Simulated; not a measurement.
# YHg: two-dimensional strain map

Method: DFT r2SCAN, scalar-relativistic, plane waves, PAW. The runs took a 500 eV cutoff, a Γ-centred 14×14×14 mesh and Gaussian smearing (0.15 eV). Spin–orbit coupling is left out, which can shift energies with elements as heavy as these. No spin polarisation. Energies are free energies at this smearing, counted from the undisturbed cell; pressure is positive in compression.

The undisturbed cell (as given, not relaxed at this level; it stands at 1.4 GPa, and it needn't be the usual structure):

```
Y Hg
1.0
     3.68200    0.00000    0.00000
     0.00000    3.68200    0.00000
     0.00000    0.00000    3.68200
Y Hg
1 1
Cartesian
  1.8410 1.8410 1.8410
  0.0000 0.0000 0.0000
```

The cell is strained by p along both x and y and by q along z, fractional coordinates fixed. Points are written (p, q).

Energy above the undisturbed cell in meV/atom (a dash: not computed):

| p \ q | -0.050 | -0.025 | 0.000 | 0.025 | 0.050 |
| --- | --- | --- | --- | --- | --- |
| -0.050 | 196.8 | 139.6 | 96.6 | 66.6 | 47.8 |
| 0.000 | 33.9 | – | 0.0 | – | 8.5 |
| 0.050 | 27.5 | – | 38.0 | – | 83.1 |

Pressure in GPa:

```csv
p \ q,-0.050,-0.025,0.000,0.025,0.050
-0.050,18.5,14.8,11.5,8.6,6.0
0.000,5.9,–,1.4,–,-2.1
0.050,-1.9,–,-4.8,–,-7.0
```

Run times: 11 of the runs behind this (r2SCAN single point; inputs of 2 atoms) took 13 to 41 s of wall time each (median 36 s), on one thread of Arm Neoverse V1. Launch command: `dft run input.yaml --threads 1 --pin off --max-ram 2560MiB --backend cpu --events-out ev --progress --plain --runs-dir out`. The hosts were shared, and the program was a development build.
